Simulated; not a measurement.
Two inputs for H10SO8

Cell: a COD entry.

Space group P-42_1c (No. 114); a = 7.4840, c = 6.3490 Å.

| site | Wyckoff | site symmetry | x | y | z |
| --- | --- | --- | --- | --- | --- |
| H1 | 8e | 1 | 0.0030 | 0.2675 | 0.6902 |
| H9 | 4d | 2.. | 0.0000 | 0.5000 | 0.5800 |
| H13 | 8e | 1 | 0.1945 | 0.3547 | 0.6001 |
| S | 2a | -4.. | 0.0000 | 0.0000 | 0.0000 |
| O23 | 8e | 1 | 0.1362 | 0.0886 | 0.1326 |
| O31 | 8e | 1 | 0.0598 | 0.3490 | 0.5801 |

One atom of each set is listed.

Reference run. The numbers come from a DFT calculation (PBE, plane waves and PAW, scalar-relativistic, 420 eV cutoff, Γ-centred 3×3×4 k-points, Fermi–Dirac smearing 0.02 eV).

(1) The input is changed as follows: `total_charge`: not typed → 1. What happens to V_zz (10²¹ V/m²) and η?

## Answers

(1) 

```json
{"site": "H1", "V_zz reference": "2.39", "η reference": "0.16", "V_zz changed": "2.46", "η changed": "0.16"}
{"site": "H9", "V_zz reference": "0.32", "η reference": "0.94", "V_zz changed": "0.37", "η changed": "0.83"}
{"site": "H13", "V_zz reference": "2.45", "η reference": "0.17", "V_zz changed": "2.52", "η changed": "0.16"}
{"site": "S", "V_zz reference": "-0.057", "η reference": "0.00", "V_zz changed": "-0.038", "η changed": "0.00"}
{"site": "O23", "V_zz reference": "13.00", "η reference": "0.26", "V_zz changed": "11.62", "η changed": "0.19"}
{"site": "O31", "V_zz reference": "-12.77", "η reference": "0.58", "V_zz changed": "-12.53", "η changed": "0.58"}
```

The largest change of V_zz is on O23, from 13.00 to 11.62. In per cent, |V_zz| changes by +3 on H, -11 to -2 on O (all sites that start above 2). The changed cell holds a charge of +1 on a uniform background, so it isn't the neutral crystal. It has an odd number of electrons and no spin polarisation, so the extra carrier is shared by both spins and spread out, where a real one carries spin and can localise. The gap no longer holds the Fermi energy in the changed run, so its gradients also hang on the k-mesh and the smearing. SCF iterations: 8 and 10.

On the reference run: The largest force is 0.9 eV/Å, so the atoms aren't at the calculated equilibrium and relaxing them would move these values. The lattice is static: at room temperature water may turn and average the couplings of its hydrogen.

Time and hardware: of two timed runs behind this (inputs of 38 atoms), the shorter needed 41 s of wall time and the longer 49 s, on one thread of Arm Neoverse V2. Launch command: `dft run input.yaml --threads 1 --pin off --max-ram 2560MiB --backend cpu --events-out ev --progress --plain --runs-dir out`. The hosts were shared with other jobs. The program was a development build.
